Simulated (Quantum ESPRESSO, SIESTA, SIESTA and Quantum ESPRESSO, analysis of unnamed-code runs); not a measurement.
# Levels of V_O in CaO (Fm-3m), rung by rung (SIESTA and Quantum ESPRESSO)

Question: at which Fermi levels does V_O in CaO (Fm-3m) change its charge, and how much of the answer depends on the basis, the mesh and the program? The model is a cell of 54 host atoms with 1 O taken out.

Main program and level: SIESTA and Quantum ESPRESSO; SIESTA numerical-orbital DFT, PBEsol, DZP basis, PseudoDojo 0.4.1 potentials converted to PSML; charged supercells in a uniform background, point-charge correction with alignment at far sites.

**1. The structure**

The cell holds 53 atoms: 27 Ca and 26 O. Its edges and angles: a = 10.382 Å, b = 10.382 Å, c = 10.382 Å, α = 60.0°, β = 60.0°, γ = 60.0°. It derives from CaO (space group Fm-3m). Nearest the centre at fractional (0.500, 0.500, 0.500): Ca50 at 2.45 Å, Ca46 at 2.45 Å, Ca34 at 2.45 Å, Ca28 at 2.45 Å, Ca44 at 2.45 Å, Ca32 at 2.45 Å, O12 at 3.46 Å, O16 at 3.46 Å.

Structure file:

```xyz
53
Lattice="0.0006 7.3412 7.3412 7.3412 0.0006 7.3412 7.3412 7.3412 0.0006" Properties=species:S:1:pos:R:3 pbc="T T T"
Ca    0.0000    0.0000    0.0000
O     2.4472    2.4472    2.4472
Ca    2.4471    2.4471    0.0002
O     4.8942    4.8942    2.4474
Ca    4.8941    4.8941    0.0004
O     7.3413    7.3413    2.4476
Ca    2.4471    0.0002    2.4471
O     4.8942    2.4474    4.8942
Ca    4.8941    2.4473    2.4473
O     7.3413    4.8944    4.8944
Ca    7.3412    4.8943    2.4475
O     9.7883    7.3415    4.8946
Ca    4.8941    0.0004    4.8941
O     7.3413    2.4476    7.3413
Ca    7.3412    2.4475    4.8943
O     9.7883    4.8946    7.3415
Ca    9.7882    4.8945    4.8945
O    12.2354    7.3417    7.3417
Ca    0.0002    2.4471    2.4471
O     2.4474    4.8942    4.8942
Ca    2.4473    4.8941    2.4473
O     4.8944    7.3413    4.8944
Ca    4.8943    7.3412    2.4475
O     7.3415    9.7883    4.8946
Ca    2.4473    2.4473    4.8941
O     4.8944    4.8944    7.3413
Ca    4.8943    4.8943    4.8943
Ca    7.3414    7.3414    4.8945
O     9.7886    9.7886    7.3417
Ca    4.8943    2.4475    7.3412
O     7.3415    4.8946    9.7883
Ca    7.3414    4.8945    7.3414
O     9.7886    7.3417    9.7886
Ca    9.7884    7.3416    7.3416
O    12.2356    9.7888    9.7888
Ca    0.0004    4.8941    4.8941
O     2.4476    7.3413    7.3413
Ca    2.4475    7.3412    4.8943
O     4.8946    9.7883    7.3415
Ca    4.8945    9.7882    4.8945
O     7.3417   12.2354    7.3417
Ca    2.4475    4.8943    7.3412
O     4.8946    7.3415    9.7883
Ca    4.8945    7.3414    7.3414
O     7.3417    9.7886    9.7886
Ca    7.3416    9.7884    7.3416
O     9.7888   12.2356    9.7888
Ca    4.8945    4.8945    9.7882
O     7.3417    7.3417   12.2354
Ca    7.3416    7.3416    9.7884
O     9.7888    9.7888   12.2356
Ca    9.7887    9.7887    9.7887
O    12.2358   12.2358   12.2358
```

Screening for the image-charge correction: ε∞ = 3.84, ε0 = 15.97, from a response run on this crystal (DFPT, PBEsol, Quantum ESPRESSO) at that run's own cell.

The cell's shortest repeat is 10.4 Å.

The primitive cell was relaxed at this level beforehand, to 29.30 Å³.

The defect-free supercell was relaxed beforehand, from displaced atoms: they ended at most 0.00 Å from the sites they started about, so the symmetric structure holds.

**2. Band edges**

Levels are counted from the valence top, which comes from the unit cell, dense mesh; the energy of the host comes from the defect-free supercell at the defects' own k-points, so that the host's part of the sampling error cancels.

host.fdf

```
SystemName                      CaO
SystemLabel                     host
NumberOfSpecies                 2
NumberOfAtoms                   2
%block ChemicalSpeciesLabel
  1   20 Ca
  2    8 O
%endblock ChemicalSpeciesLabel
LatticeConstant                 1.0 Ang
%block LatticeVectors
     0.000207000     2.447060000     2.447060000
     2.447060000     0.000207000     2.447060000
     2.447060000     2.447060000     0.000207000
%endblock LatticeVectors
AtomicCoordinatesFormat         Fractional
%block AtomicCoordinatesAndAtomicSpecies
     0.000000000     0.000000000     0.000000000  1
     0.500000102     0.500000102     0.500000102  2
%endblock AtomicCoordinatesAndAtomicSpecies
%block kgrid.MonkhorstPack
   12   0   0  0.00
    0  12   0  0.00
    0   0  12  0.00
%endblock kgrid.MonkhorstPack
XC.Functional                   GGA
XC.Authors                      PBEsol
PAO.BasisSize                   DZP
PAO.EnergyShift                 0.005 Ry
Mesh.Cutoff                     300 Ry
OccupationFunction              FD
ElectronicTemperature           0.01 eV
MaxSCFIterations                150
SCF.MustConverge                true
SCF.Mixer.Method                Pulay
SCF.Mixer.Weight                0.2
SCF.Mixer.History               10
SCF.DM.Tolerance                1.0e-4
SCF.H.Tolerance                 1.0e-3 eV
WriteForces                     true
Charge.Mulliken                 end
```

Launch:

```console
$ OMP_NUM_THREADS=1 siesta host.fdf > host.out
```

The log of the run:

```text
Version         : 5.4.2

                           ***********************
                           *  WELCOME TO SIESTA  *
                           ***********************

[...]
reinit: Reading from file host.fdf

reinit: -----------------------------------------------------------------------
reinit: System Name: CaO
reinit: -----------------------------------------------------------------------
reinit: System Label: host
reinit: -----------------------------------------------------------------------

initatom: Reading input for the pseudopotentials and atomic orbitals ----------
Species number:   1 Atomic number:   20 Label: Ca
Species number:   2 Atomic number:    8 Label: O

[... pseudopotential checks and orbital generation ...]

prinput: Basis input

PAO.BasisType split

%block ChemicalSpeciesLabel
    1   20 Ca                      # Species index, atomic number, species label
    2    8 O                       # Species index, atomic number, species label
%endblock ChemicalSpeciesLabel

%block PAO.Basis                 # Define Basis set
# WARNING: This information might be incomplete!
[...]
(Free)E + p*V (eV/cell)    -1501.8775
Target enthalpy (eV/cell)    -1501.8705
[...]
siesta: Final energy (eV):
siesta:  Band Struct. =    -373.855961
siesta:       Kinetic =     659.440275
siesta:       Hartree =     287.069910
siesta:         Exch. =    -288.501662
siesta:         Corr. =     -22.826679
siesta:   Exch.-corr. =    -311.328341
siesta:  Ion-electron =   -1290.908492
siesta:       Ion-ion =    -846.143878
siesta:         Total =   -1501.870526
siesta:         Fermi =      -7.367360
[...]
siesta: Stress tensor (static) (eV/Ang**3):
siesta:     0.000237   -0.000044   -0.000044
siesta:    -0.000044    0.000237   -0.000044
siesta:    -0.000044   -0.000044    0.000237
[...]
siesta: Cell volume =         29.302774 Ang**3
[...]
siesta: Pressure (static):
siesta:                Solid            Molecule  Units
siesta:          -0.00000258         -0.00000258  Ry/Bohr**3
siesta:          -0.00023719         -0.00023697  eV/Ang**3
siesta:          -0.38002496         -0.37967541  kBar
[...]
mulliken: Qtot =       16.000

Mulliken Atomic Populations:
Atom #   charge [q] valence [e]  Species
     1     1.165247    8.834753  Ca
     2    -1.165247    7.165247  O
 Total     0.000000

Job completed
```

It took 15 s on 1 MPI rank of Arm Neoverse V1, shared host; peak memory 0.19 GiB.

The gap at this level is 3.39 eV.

Test of the sampling: at one point at (¼, ¼, ¼) the host's energy lies 10 meV an atom above its value on the primitive cell's dense mesh, close enough for the relaxations, while formation energies at this sampling may be off by a tenth of an eV or more.

[end of part 1 of 6]

[Logs are printed without paths, hosts, clocks, repeated set-up lines and the standing remarks that a program may print on its own settings, such as how far it seeks lower states.]

[Hosts, paths, dates, database ids (printed as entryN), source tags and the programs' standing remarks are cut or masked in the printed files.]

[For some hosts the program warned that the k-mesh of the response run may be too coarse for force constants and the static dielectric constant; such warnings are not shown here.]

[Charge tables in the logs are Mulliken or Hirshfeld populations, whose sizes and signs can differ; where basis functions stand at a vacancy, SIESTA counts their charge against the missing atom's valence.]

[In relaxation paths of CP2K, step 0 can be the structure after the first move, since the trajectory file begins there, and the last row can be the final structure solved once more.]

[This study's Quantum ESPRESSO runs used version 7.5.]
